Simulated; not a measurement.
BaCd2As2:

```
CELL_PARAMETERS angstrom
4.56045 0.00000 0.00000
-2.28023 3.94947 0.00000
0.00000 0.00000 7.75629
ATOMIC_POSITIONS crystal
Ba 0.00000 0.00000 0.00000
Cd 0.33333 0.66667 0.62900
Cd 0.66667 0.33333 0.37100
As 0.33333 0.66667 0.26484
As 0.66667 0.33333 0.73516
```

The cell is a database's computed one.

Base run:

- Program: an electronic-structure code
- Functional: PBEsol
- Potentials or basis: built-in PAW
- Cutoff: 420 eV
- Density cutoff: 1680 eV
- k mesh: 7 × 7 × 4
- Occupations: fermi-dirac, width 0.05 eV
- Spin: no spin polarisation

Its results: band gap on the k mesh 0.14 eV, direct; pressure -2.2 GPa; largest force 0.026 eV/Å.

The run is repeated on the same cell with these changes: spin from no spin polarisation to spin-orbit coupling, no magnetisation; potential files from those of the base run to others of the same set. What comes out?

Band gap on the k mesh 0.04 eV, direct; pressure -2.2 GPa; largest force 0.021 eV/Å.

Spin-orbit coupling splits the band edges, which narrows the gap.

Caveats: the PAW data sets come from PBE, with cores solved anew for the run's functional, which leaves a small shift of forces and pressure; spin-orbit coupling is left out, which moves the levels of the heavy elements (some runs).

Not every run made on this cell is shown here.

Wall time of the runs with 5 atoms in the input: PBEsol band structure, 7.3 s; PBEsol band structure with spin-orbit coupling, 57 s. They ran on 2 threads of AMD EPYC 9R45 (Zen 5). Launch command: `dft run input.yaml --threads 2 --pin off --max-ram 5632MiB --backend cpu --events-out ev --progress --plain --runs-dir out`. Each time covers all that its run computed. The hosts were shared, and the program was a development build.
